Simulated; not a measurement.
# Band structure of MgRh

```xyz
2
Lattice="3.0992 0.0000 0.0000 0.0000 3.0992 0.0000 0.0000 0.0000 3.0992" Properties=species:S:1:pos:R:3 pbc="T T T"
Mg    0.0000    0.0000    0.0000
Rh    1.5496    1.5496    1.5496
```

Atoms are numbered in the order listed.

The cell is COD entry 1539836, as deposited and not checked against the literature; nothing was relaxed.

Spin polarisation is left out, and whether a magnetic state lies lower isn't shown here.

All numbers below come from DFT, r2SCAN, all-electron LAPW, scalar-relativistic.

The runs use a Γ-centred 13×13×13 k mesh, Fermi–Dirac smearing of 0.05 eV, basis error target 0.25 meV/atom, no spin polarisation.

Points in fractions of the reciprocal vectors of this cell: Γ (0, 0, 0), X (0, 0.5, 0), M (0.5, 0.5, 0), R (0.5, 0.5, 0.5). The path joins them by straight lines in the order Γ–X–M–Γ–R–X–R–M; legs that retrace an earlier one aren't tabulated. Energies are in eV from the Fermi level.

Metal or insulator at this level of theory?

No gap opens: metallic or semimetallic.

Tabulate bands 15 to 21, counted from the lowest band of the run, along the path.


| k (1/Å) | point | band 15 | band 16 | band 17 | band 18 | band 19 | band 20 | band 21 |
| --- | --- | --- | --- | --- | --- | --- | --- | --- |
| 0.00 | Γ | -3.00 | -3.00 | -0.29 | -0.29 | -0.29 | 8.90 | 8.90 |
| 0.20 |  | -2.95 | -2.92 | -0.41 | -0.41 | -0.28 | 7.62 | 9.17 |
| 0.41 |  | -2.82 | -2.70 | -0.71 | -0.71 | -0.24 | 5.57 | 9.89 |
| 0.61 |  | -2.66 | -2.49 | -1.04 | -1.04 | -0.20 | 3.69 | 10.42 |
| 0.81 |  | -2.52 | -2.48 | -1.28 | -1.28 | -0.16 | 2.34 | 9.87 |
| 1.01 | X | -2.62 | -2.46 | -1.37 | -1.37 | -0.15 | 1.85 | 9.67 |
| 1.22 |  | -2.86 | -2.37 | -1.35 | -1.10 | -0.27 | 1.85 | 9.64 |
| 1.42 |  | -3.29 | -2.07 | -1.32 | -0.55 | -0.55 | 1.83 | 9.25 |
| 1.62 |  | -3.08 | -1.43 | -1.27 | -0.88 | 0.04 | 1.75 | 7.19 |
| 1.82 |  | -2.72 | -1.23 | -1.12 | -0.39 | 0.53 | 1.48 | 5.55 |
| 2.03 | M | -2.60 | -1.21 | -1.21 | 0.72 | 0.72 | 0.78 | 4.87 |
| 2.31 |  | -2.81 | -1.15 | -1.13 | -0.55 | -0.30 | 2.24 | 5.75 |
| 2.60 |  | -2.78 | -1.61 | -1.30 | -0.96 | -0.91 | 3.90 | 6.43 |
| 2.89 |  | -2.66 | -2.38 | -1.15 | -0.69 | -0.62 | 5.71 | 7.03 |
| 3.17 |  | -2.89 | -2.84 | -0.54 | -0.41 | -0.38 | 7.63 | 8.08 |
| 3.46 | Γ | -3.00 | -3.00 | -0.29 | -0.29 | -0.29 | 8.90 | 8.90 |
| 3.81 |  | -2.80 | -2.80 | -0.55 | -0.52 | -0.52 | 7.85 | 7.85 |
| 4.16 |  | -2.27 | -2.27 | -1.11 | -1.11 | -1.04 | 6.64 | 6.64 |
| 4.51 |  | -2.37 | -2.37 | -0.94 | -0.94 | -0.50 | 5.95 | 5.95 |
| 4.87 |  | -3.05 | -3.05 | 0.17 | 0.17 | 2.30 | 5.30 | 5.30 |
| 5.22 | R | -3.32 | -3.32 | 0.84 | 0.84 | 4.81 | 4.81 | 4.81 |
| 5.50 |  | -3.17 | -3.09 | 0.19 | 0.51 | 3.50 | 3.96 | 5.81 |
| 5.79 |  | -2.74 | -2.56 | -0.88 | -0.62 | 2.31 | 2.31 | 7.83 |
| 6.08 |  | -2.97 | -2.15 | -1.75 | -0.95 | 0.68 | 1.95 | 9.62 |
| 6.36 |  | -2.98 | -2.28 | -1.60 | -0.67 | -0.39 | 1.86 | 9.65 |
| 6.65 | X | -2.62 | -2.46 | -1.37 | -1.37 | -0.15 | 1.85 | 9.67 |
| 8.08 | R | -3.32 | -3.32 | 0.84 | 0.84 | 4.81 | 4.81 | 4.81 |
| 8.29 |  | -3.20 | -3.20 | 0.35 | 0.83 | 4.36 | 4.36 | 4.87 |
| 8.49 |  | -2.84 | -2.84 | -0.69 | 0.82 | 3.37 | 3.37 | 4.92 |
| 8.69 |  | -2.28 | -2.28 | -1.69 | 0.80 | 2.26 | 2.26 | 4.91 |
| 8.89 |  | -2.36 | -1.61 | -1.61 | 0.78 | 1.24 | 1.24 | 4.89 |
| 9.10 | M | -2.60 | -1.21 | -1.21 | 0.72 | 0.72 | 0.78 | 4.87 |

Timing: the run behind this (2 atoms in its input) took 27 s on one thread (processor not recorded). The program was a development build.
